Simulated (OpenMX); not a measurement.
# SiO2 (P6_222) in OpenMX: band structure with PBE

Aim: the band structure of SiO2 with PBE.

All numbers are computed with OpenMX 3.8.5; they aren't measurements. Logs are shortened: lines on timing, memory, paths and dates and some standing lists are left out, and cuts for length are marked.

**1. The structure**

The structure is hexagonal, space group P6_222 (No. 180). Conventional cell: a = 5.061 Å, b = 5.061 Å, c = 5.541 Å, α = 90.00°, β = 90.00°, γ = 120.00°. Si (site symmetry 222) has 4 O at 1.61 Å as nearest neighbours. O (site symmetry 2) has 2 Si at 1.61 Å as nearest neighbours.

The cell comes from a database or a generator and needn't be the stable form of this composition.

**2. Band structure, PBE**

Contents of SiO2.dat:

```
System.CurrrentDirectory             ./
System.Name                          SiO2
DATA.PATH                            ./DFT_DATA13
level.of.stdout                      1
level.of.fileout                     0
Species.Number                       2
<Definition.of.Atomic.Species
  Si  Si7.0-s2p2d1           Si_PBE13
  O   O6.0-s2p2d1            O_PBE13
Definition.of.Atomic.Species>

Atoms.Number                         9
Atoms.SpeciesAndCoordinates.Unit     FRAC
<Atoms.SpeciesAndCoordinates
    1  Si    0.5000000000    0.0000000000    0.0000000000   2.000  2.000
    2  Si    0.5000000000    0.5000000000    0.3333333333   2.000  2.000
    3  Si    0.0000000000    0.5000000000    0.6666666667   2.000  2.000
    4  O     0.4172565700    0.2086282850    0.1666666667   3.000  3.000
    5  O     0.7913717150    0.2086282850    0.8333333333   3.000  3.000
    6  O     0.2086282850    0.4172565700    0.5000000000   3.000  3.000
    7  O     0.5827434300    0.7913717150    0.1666666667   3.000  3.000
    8  O     0.2086282850    0.7913717150    0.8333333333   3.000  3.000
    9  O     0.7913717150    0.5827434300    0.5000000000   3.000  3.000
Atoms.SpeciesAndCoordinates>

Atoms.UnitVectors.Unit               Ang
<Atoms.UnitVectors
     5.0610887587    0.0000000000    0.0000000000
    -2.5305443793    4.3830314358    0.0000000000
     0.0000000000    0.0000000000    5.5405014100
Atoms.UnitVectors>

scf.XcType                           GGA-PBE
scf.SpinPolarization                 off
scf.ElectronicTemperature            580.226
scf.energycutoff                     400.0
scf.maxIter                          100
scf.EigenvalueSolver                 band
scf.Kgrid                            7 7 5
scf.Mixing.Type                      rmm-diisk
scf.Init.Mixing.Weight               0.05
scf.Min.Mixing.Weight                0.001
scf.Max.Mixing.Weight                0.3
scf.Mixing.History                   25
scf.Mixing.StartPulay                8
scf.criterion                        1.0e-8
scf.stress.tensor                    on
MD.Type                              nomd
Band.dispersion                      on
Band.Nkpath                          9
<Band.kpath
   15   0.000000  0.000000  0.000000    0.500000  0.000000  0.000000  G M
    9   0.500000  0.000000  0.000000    0.333333  0.333333  0.000000  M K
   18   0.333333  0.333333  0.000000    0.000000  0.000000  0.000000  K G
   12   0.000000  0.000000  0.000000    0.000000  0.000000  0.500000  G A
   15   0.000000  0.000000  0.500000    0.500000  0.000000  0.500000  A L
    9   0.500000  0.000000  0.500000    0.333333  0.333333  0.500000  L H
   18   0.333333  0.333333  0.500000    0.000000  0.000000  0.500000  H A
   12   0.500000  0.000000  0.500000    0.500000  0.000000  0.000000  L M
   12   0.333333  0.333333  0.000000    0.333333  0.333333  0.500000  K H
Band.kpath>
```

Potentials or basis: OpenMX 2013 PBE set, Si7.0-s2p2d1, O6.0-s2p2d1, grid cutoff 400 Ry.

Launch:

```
> openmx SiO2.dat -nt 1 > SiO2.std
```

SiO2.out:

```text
Required cutoff energy (Ryd) for 3D-grids = 400.0000
      Used cutoff energy (Ryd) for 3D-grids = 419.5082, 419.5082, 368.7770
  Num. of grids of a-, b-, and c-axes = 54, 54, 64

  Num.Grid1.    54
  Num.Grid2.    54
  Num.Grid3.    64

  Cell_Volume =    829.400162952221 (Bohr^3)
  GridVol     =      0.004444230983 (Bohr^3)
  Cell vectors (bohr) of the grid cell (gtv)
    gtv_a =  0.177112425145,  0.000000000000,  0.000000000000
    gtv_b = -0.088556212571,  0.153383859500,  0.000000000000
    gtv_c =  0.000000000000,  0.000000000000,  0.163594211004
    |gtv_a| =  0.177112425145
    |gtv_b| =  0.177112425143
    |gtv_c| =  0.163594211004

***********************************************************

***********************************************************
                  SCF history at MD= 1
***********************************************************

   SCF=   1  NormRD=  1.000000000000  Uele= -29.384195395449
   SCF=   2  NormRD=  5.577381200514  Uele= -28.856024481262
   SCF=   3  NormRD=  5.559208601192  Uele= -28.842592354721
   SCF=   4  NormRD=  2.830550330158  Uele= -26.831431877711
   SCF=   5  NormRD=  1.380922909772  Uele= -25.728643328313
   SCF=   6  NormRD=  0.917854974085  Uele= -25.430661923722
   SCF=   7  NormRD=  0.659669639921  Uele= -25.374053577040
   SCF=   8  NormRD=  0.473303337151  Uele= -25.381213072672
   SCF=   9  NormRD=  0.033054420748  Uele= -25.481183492800
   SCF=  10  NormRD=  0.006800884799  Uele= -25.458186265630
   SCF=  11  NormRD=  0.000441741241  Uele= -25.456061542892
   SCF=  12  NormRD=  0.000106740981  Uele= -25.456329557333
   SCF=  13  NormRD=  0.000023476538  Uele= -25.456325402521
   SCF=  14  NormRD=  0.000004016417  Uele= -25.456314039581
   SCF=  15  NormRD=  0.000001468235  Uele= -25.456313663300
   SCF=  16  NormRD=  0.000000480190  Uele= -25.456313443459
   SCF=  17  NormRD=  0.000000076982  Uele= -25.456313406582
   SCF=  18  NormRD=  0.000000002536  Uele= -25.456313374025
   SCF=  19  NormRD=  0.000000000312  Uele= -25.456313372932

***********************************************************
        Total energy (Hartree) at MD = 1
***********************************************************

  Uele.        -25.456313372932

  Ukin.         76.951593009007
  UH0.       -1394.355685367901
  UH1.           0.347368071829
  Una.         -93.665668434739
  Unl.          20.771169960337
  Uxc0.        -14.129877937455
  Uxc1.        -14.129877937455
  Ucore.      1307.755067652695
  Uhub.          0.000000000000
  Ucs.           0.000000000000
  Uzs.           0.000000000000
  Uzo.           0.000000000000
  Uef.           0.000000000000
  UvdW           0.000000000000
  Utot.       -110.455910983683

  Note:
[... 19 lines left out ...]
  (see also PRB 72, 045121(2005) for the energy contributions)

  Chemical potential (Hartree)      -0.156250000000

***********************************************************
           Eigenvalues (Hartree) of SCF KS-eq.
***********************************************************

   Chemical Potential (Hatree) =  -0.15625000000000
   Number of States            =  48.00000000000000
   Eigenvalues
              Up-spin           Down-spin

   kloop=0
   k1=  -0.42857 k2=  -0.42857 k3=  -0.40000

    1   -0.97330427384986  -0.97330427384986
    2   -0.95642979435437  -0.95642979435437
    3   -0.94057319917689  -0.94057319917689
    4   -0.91483017134297  -0.91483017134297
    5   -0.91423981128202  -0.91423981128202
    6   -0.91360171464922  -0.91360171464922
[... 22 lines left out ...]
   29    0.10449311370536   0.10449311370536
   30    0.10896383764494   0.10896383764494
   [... 87 higher levels ...]

   kloop=1
   k1=  -0.42857 k2=  -0.42857 k3=  -0.20000

    1   -0.97324168921710  -0.97324168921710
    2   -0.95858712264649  -0.95858712264649
    3   -0.93824626582495  -0.93824626582495
    4   -0.91442460289619  -0.91442460289619
    5   -0.91428322003067  -0.91428322003067
    6   -0.91375544142305  -0.91375544142305
[... 22 lines left out ...]
   29    0.09935908706376   0.09935908706376
   30    0.11855643488354   0.11855643488354
   [... 87 higher levels ...]

   [... 120 further k-points ...]

   kloop=122
   k1=   0.00000 k2=  -0.00000 k3=   0.00000

    1   -0.99129494224641  -0.99129494224641
    2   -0.93720391159201  -0.93720391159201
    3   -0.93719606771114  -0.93719606771114
    4   -0.91476200258982  -0.91476200258982
    5   -0.91305440405365  -0.91305440405365
    6   -0.91305311783346  -0.91305311783346
[... 22 lines left out ...]
   29    0.07182064768612   0.07182064768612
   30    0.13468441263405   0.13468441263405
   [... 87 higher levels ...]

***********************************************************
                   Mulliken populations
***********************************************************

  Total spin moment (muB)   0.000000000

                    Up spin      Down spin     Sum           Diff
      1   Si      1.466934009  1.466934009   2.933868018   0.000000000
      2   Si      1.467050827  1.467050827   2.934101654   0.000000000
      3   Si      1.466897667  1.466897667   2.933795333   0.000000000
      4    O      3.266517027  3.266517027   6.533034054   0.000000000
      5    O      3.266526259  3.266526259   6.533052517   0.000000000
      6    O      3.266515463  3.266515463   6.533030927   0.000000000
      7    O      3.266517027  3.266517027   6.533034054   0.000000000
      8    O      3.266526259  3.266526259   6.533052517   0.000000000
      9    O      3.266515463  3.266515463   6.533030926   0.000000000

 Sum of MulP: up   =    24.00000 down          =    24.00000
              total=    48.00000 ideal(neutral)=    48.00000

  Decomposed Mulliken populations

    1   Si          Up spin      Down spin     Sum           Diff
            multiple
  s           0    0.278773202  0.278773202   0.557546404   0.000000000
   sum over m      0.278773202  0.278773202   0.557546404   0.000000000
  s           1    0.049538618  0.049538618   0.099077237   0.000000000
   sum over m      0.049538618  0.049538618   0.099077237   0.000000000
   sum over m+mul  0.328311820  0.328311820   0.656623640   0.000000000
  px          0    0.180459402  0.180459402   0.360918804   0.000000000
  py          0    0.192984043  0.192984043   0.385968086   0.000000000
  pz          0    0.194592943  0.194592943   0.389185886   0.000000000
   sum over m      0.568036388  0.568036388   1.136072776   0.000000000
  px          1    0.045200581  0.045200581   0.090401162   0.000000000
  py          1    0.026984467  0.026984467   0.053968934   0.000000000
  pz          1    0.035796650  0.035796650   0.071593299   0.000000000
   sum over m      0.107981698  0.107981698   0.215963395   0.000000000
   sum over m+mul  0.676018085  0.676018085   1.352036171   0.000000000
  d3z^2-r^2   0    0.087776778  0.087776778   0.175553555   0.000000000
  dx^2-y^2    0    0.084152902  0.084152902   0.168305804   0.000000000
  dxy         0    0.097884024  0.097884024   0.195768048   0.000000000
  dxz         0    0.097647386  0.097647386   0.195294773   0.000000000
  dyz         0    0.095143014  0.095143014   0.190286027   0.000000000
   sum over m      0.462604103  0.462604103   0.925208207   0.000000000
   sum over m+mul  0.462604103  0.462604103   0.925208207   0.000000000

    2   Si          Up spin      Down spin     Sum           Diff
            multiple
  s           0    0.278741821  0.278741821   0.557483642   0.000000000
   sum over m      0.278741821  0.278741821   0.557483642   0.000000000
  s           1    0.049531560  0.049531560   0.099063119   0.000000000
   sum over m      0.049531560  0.049531560   0.099063119   0.000000000
   sum over m+mul  0.328273381  0.328273381   0.656546761   0.000000000
  px          0    0.189932764  0.189932764   0.379865528   0.000000000
  py          0    0.183565391  0.183565391   0.367130782   0.000000000
  pz          0    0.194619601  0.194619601   0.389239203   0.000000000
   sum over m      0.568117756  0.568117756   1.136235512   0.000000000
  px          1    0.031516048  0.031516048   0.063032096   0.000000000
  py          1    0.040656858  0.040656858   0.081313715   0.000000000
  pz          1    0.035772287  0.035772287   0.071544573   0.000000000
   sum over m      0.107945192  0.107945192   0.215890384   0.000000000
   sum over m+mul  0.676062948  0.676062948   1.352125897   0.000000000
  d3z^2-r^2   0    0.087711003  0.087711003   0.175422005   0.000000000
[... 151 lines left out ...]
    9    O          Up spin      Down spin     Sum           Diff
            multiple
  s           0    0.830976032  0.830976032   1.661952065   0.000000000
   sum over m      0.830976032  0.830976032   1.661952065   0.000000000
  s           1   -0.001947084 -0.001947084  -0.003894168   0.000000000
   sum over m     -0.001947084 -0.001947084  -0.003894168   0.000000000
   sum over m+mul  0.829028948  0.829028948   1.658057897   0.000000000
  px          0    0.779163212  0.779163212   1.558326424   0.000000000
  py          0    0.847505586  0.847505586   1.695011172   0.000000000
  pz          0    0.814499390  0.814499390   1.628998780   0.000000000
   sum over m      2.441168188  2.441168188   4.882336376   0.000000000
  px          1   -0.007570856 -0.007570856  -0.015141711   0.000000000
  py          1    0.002577502  0.002577502   0.005155004   0.000000000
  pz          1   -0.001733345 -0.001733345  -0.003466690   0.000000000
   sum over m     -0.006726699 -0.006726699  -0.013453398   0.000000000
   sum over m+mul  2.434441489  2.434441489   4.868882978   0.000000000
  d3z^2-r^2   0   -0.000293924 -0.000293924  -0.000587848   0.000000000
  dx^2-y^2    0    0.000823602  0.000823602   0.001647204   0.000000000
  dxy         0    0.000497324  0.000497324   0.000994647   0.000000000
  dxz         0    0.001397388  0.001397388   0.002794777   0.000000000
  dyz         0    0.000620636  0.000620636   0.001241271   0.000000000
   sum over m      0.003045025  0.003045025   0.006090051   0.000000000
   sum over m+mul  0.003045025  0.003045025   0.006090051   0.000000000

***********************************************************
       xyz-coordinates (Ang) and forces (Hartree/Bohr)
***********************************************************

<coordinates.forces
  9
    1    Si     2.53054   0.00000   0.00000   0.000000000360 -0.000000000275 -0.000076263147
    2    Si     1.26527   2.19152   1.84683   0.000000000376  0.000000000351 -0.000403721250
    3    Si    -1.26527   2.19152   3.69367  -0.000000000174  0.000000000052  0.000479919435
    4     O     1.58383   0.91442   0.92342  -0.011385851191 -0.007058205640  0.000604621871
    5     O     3.47726   0.91442   4.61708   0.011273997040 -0.007014840456 -0.000562491406
    6     O     0.00000   1.82885   2.77025   0.000019501348 -0.014353561178 -0.000042846643
    7     O     0.94671   3.46861   0.92342   0.011385850580  0.007058205547  0.000604621955
    8     O    -0.94671   3.46861   4.61708  -0.011273997059  0.007014840805 -0.000562491404
    9     O     2.53054   2.55418   2.77025  -0.000019501280  0.014353560794 -0.000042846557
coordinates.forces>

***********************************************************
       Fractional coordinates of the final structure
***********************************************************

     1     Si     0.50000000000000   0.00000000000000   0.00000000000000
     2     Si     0.50000000000000   0.50000000000000   0.33333333330000
     3     Si     0.00000000000000   0.50000000000000   0.66666666670000
     4      O     0.41725657000000   0.20862828500000   0.16666666670000
     5      O     0.79137171500000   0.20862828500000   0.83333333330000
     6      O     0.20862828500000   0.41725657000000   0.50000000000000
     7      O     0.58274343000000   0.79137171500000   0.16666666670000
     8      O     0.20862828500000   0.79137171500000   0.83333333330000
     9      O     0.79137171500000   0.58274343000000   0.50000000000000
```

Run time: 4 min. Hardware: 1 thread of Arm Neoverse V1, shared host; peak memory 1.2 GiB.

What came out:

```
Free energy             : -3005.6585 eV
Pressure                : 9.1 GPa
Largest force           : 0.738 eV/Å
Band gap on the k mesh  : 6.10 eV, indirect (least direct gap 6.32 eV)
Band gap along the path : 6.10 eV, indirect (least direct gap 6.32 eV)
Mulliken charges        : Si +1.07; O -0.53 e
```

Forces in eV/Å, atoms in the order of the input:
```
Si   0.000  0.000 -0.004
Si   0.000  0.000 -0.021
Si   0.000  0.000  0.025
O   -0.585 -0.363  0.031
O    0.580 -0.361 -0.029
O    0.001 -0.738 -0.002
O    0.585  0.363  0.031
O   -0.580  0.361 -0.029
O   -0.001  0.738 -0.002
```

Levels at the corners of the path, in eV from the valence-band top:
```tsv
point	band 20	band 21	band 22	band 23	band 24	band 25	band 26	band 27	band 28	band 29
Γ	-1.06	-1.06	-0.51	-0.51	-0.22	6.10	9.08	9.09	9.28	9.28
M	-1.27	-1.24	-1.08	-0.40	-0.03	8.08	8.80	9.72	9.74	9.82
K	-1.55	-1.55	-0.54	-0.54	-0.10	8.87	8.87	9.16	9.38	10.21
Γ	-1.06	-1.06	-0.51	-0.51	-0.22	6.10	9.08	9.09	9.28	9.28
A	-1.97	-1.24	-0.33	-0.01	-0.01	7.85	7.85	9.00	9.62	9.62
L	-1.42	-1.00	-0.80	-0.77	-0.37	8.79	9.29	9.56	10.00	10.08
H	-1.12	-0.99	-0.93	-0.73	-0.73	8.75	9.80	9.98	9.98	10.18
A|L	-1.97	-1.24	-0.33	-0.01	-0.01	7.85	7.85	9.00	9.62	9.62
M|K	-1.27	-1.24	-1.08	-0.40	-0.03	8.08	8.80	9.72	9.74	9.82
H	-1.12	-0.99	-0.93	-0.73	-0.73	8.75	9.80	9.98	9.98	10.18
```

Caveat: Mulliken charges move with the basis; the basis of atomic orbitals isn't converged, which shifts pressures, moduli and gaps.
